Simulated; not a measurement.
## Ta2Se: band structure with PBEsol

Ta2Se:

```xyz
6
Lattice="3.3750 0.0000 0.0000 0.0000 3.3750 0.0000 0.0000 0.0000 9.8320" Properties=species:S:1:pos:R:3 pbc="T T T"
Ta    0.0000    1.6875    9.0690
Ta    1.6875    0.0000    0.7630
Ta    0.0000    1.6875    2.4059
Ta    1.6875    0.0000    7.4261
Se    0.0000    1.6875    6.2286
Se    1.6875    0.0000    3.6034
```

| Item | Value |
| --- | --- |
| Program | unnamed code |
| Task | band structure |
| Functional | PBEsol |
| Potentials or basis | built-in PAW |
| Cutoff | 420 eV (not typed: the program's choice for these potentials) |
| k mesh | 8 × 8 × 3 |
| Occupations | fermi-dirac, width 0.05 eV |
| Spin | spin-orbit coupling, no magnetisation |
| Path | [["G", "X", "M", "G", "Z", "R", "A", "Z"], ["X", "R"], ["M", "A"]] |
| Points for each segment of the path | 14 |

The pressure is -2.9 GPa. The largest force is 0.154 eV/Å. The band gap on the k mesh is none (metal or under the smearing width).

Forces on the atoms (eV/Å):
```
Ta   0.000  0.000  0.080
Ta   0.000  0.000 -0.080
Ta   0.000  0.000 -0.154
Ta   0.000  0.000  0.154
Se   0.000  0.000  0.153
Se   0.000  0.000 -0.153
```

Stress tensor (GPa, compression positive):
```
-3.09  0.00  0.00
 0.00 -3.09  0.00
 0.00  0.00 -2.59
```

Levels at the corners of the path, in eV from the Fermi level:
```
point  band 80  band 81  band 82  band 83  band 84  band 85  band 86  band 87  band 88  band 89
    Γ    -0.16     0.05     0.05     0.17     0.17     0.43     0.43     0.57     0.57     0.84
    X    -1.35    -1.17    -1.17    -1.17    -1.17     0.57     0.57     0.57     0.57     1.31
    M    -1.82    -0.39    -0.39    -0.39    -0.39     1.29     1.29     1.29     1.29     2.74
    Γ    -0.16     0.05     0.05     0.17     0.17     0.43     0.43     0.57     0.57     0.84
    Z    -0.16     0.05     0.05     0.15     0.15     0.43     0.43     0.56     0.56     0.84
    R    -1.39    -1.00    -1.00    -1.00    -1.00     0.77     0.77     0.77     0.77     1.55
    A    -1.82    -0.36    -0.36    -0.36    -0.36     0.75     0.75     0.75     0.75     2.87
    Z    -0.16     0.05     0.05     0.15     0.15     0.43     0.43     0.56     0.56     0.84
    X    -1.35    -1.17    -1.17    -1.17    -1.17     0.57     0.57     0.57     0.57     1.31
    R    -1.39    -1.00    -1.00    -1.00    -1.00     0.77     0.77     0.77     0.77     1.55
    M    -1.82    -0.39    -0.39    -0.39    -0.39     1.29     1.29     1.29     1.29     2.74
    A    -1.82    -0.36    -0.36    -0.36    -0.36     0.75     0.75     0.75     0.75     2.87
```

It took 5.3 min on 2 threads of Intel(R) Xeon(R) Processor @ 2.50GHz (Skylake/Cascade Lake) (shared host), peak memory 1.8 GiB.

Caveat: the PAW data sets come from PBE, with cores solved anew for the run's functional, which leaves a small shift of forces and pressure.
